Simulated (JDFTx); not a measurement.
Crystal: Nb2AlC.

```
CELL_PARAMETERS angstrom
3.12257 0.00000 0.00000
-1.56128 2.70422 0.00000
0.00000 0.00000 13.93807
ATOMIC_POSITIONS crystal
Nb 0.33333 0.66667 0.41025
Nb 0.66667 0.33333 0.91025
Nb 0.66667 0.33333 0.58975
Nb 0.33333 0.66667 0.08975
Al 0.66667 0.33333 0.25000
Al 0.33333 0.66667 0.75000
C 0.00000 0.00000 0.50000
C 0.00000 0.00000 0.00000
```

The cell is a database's computed one.

```yaml
Program: JDFTx 1.7.0 (patched build)
Task: relaxation of cell and atoms
Functional: LDA
Potentials_or_basis: PseudoDojo-SR-LDA-0.4.1-standard
Cutoff: 1116 eV
Density_cutoff: 8925 eV
k_mesh: 5 × 5 × 1
Occupations: fermi-dirac, width 0.05 eV
Spin: no spin polarisation
```

At the start: pressure -9.6 GPa; volume 14.71 Å³/atom.

Question: How do energy, volume and symmetry change on relaxing?

Answer: Over 12 steps the energy falls by 21.2 meV/atom and the volume is 14.02 Å³/atom (-4.7 %); space group P6_3/mmc (No. 194, to 0.05 Å).

Step by step:
```tsv
step	energy change (eV)	largest force (eV/Å)	pressure (GPa)	volume (Å³)
1	0.0000	0.5151	-9.63	117.69
2	-0.0662	0.3022	-7.58	116.63
3	-0.1518	0.1729	-2.22	113.93
4	-0.1642	0.2035	-0.26	112.77
5	-0.1669	0.1300	1.10	111.81
6	-0.1692	0.0552	-0.09	112.16
7	-0.1694	0.0182	-0.07	112.22
8	-0.1696	0.0044	-0.01	112.22
9	-0.1696	0.0055	0.00	112.20
10	-0.1697	0.0142	0.03	112.19
11	-0.1697	0.0100	0.02	112.17
12	-0.1697	0.0030	-0.01	112.17
```

Final structure:
```
Nb Al C
1.0
     3.07521    0.00000    0.00000
    -1.53760    2.66321    0.00000
     0.00000    0.00000   13.69553
Nb Al C
4 2 2
Direct
  0.33333 0.66667 0.40998
  0.66667 0.33333 0.90998
  0.66667 0.33333 0.59002
  0.33333 0.66667 0.09002
  0.66667 0.33333 0.25000
  0.33333 0.66667 0.75000
  0.00000 0.00000 0.50000
  0.00000 0.00000 0.00000
```

Caveat: the k mesh is coarse (spacing up to 0.46 Å⁻¹), so the values aren't converged.

Run time: the LDA cell relaxation behind this (8 atoms in its input) took 9.7 min of wall time on one thread of Intel Xeon 6975P-C (Granite Rapids). Launch command: `jdftx -c 1 -i Nb2AlC.in -o Nb2AlC.out`. The host was shared with other jobs, which can slow a run.
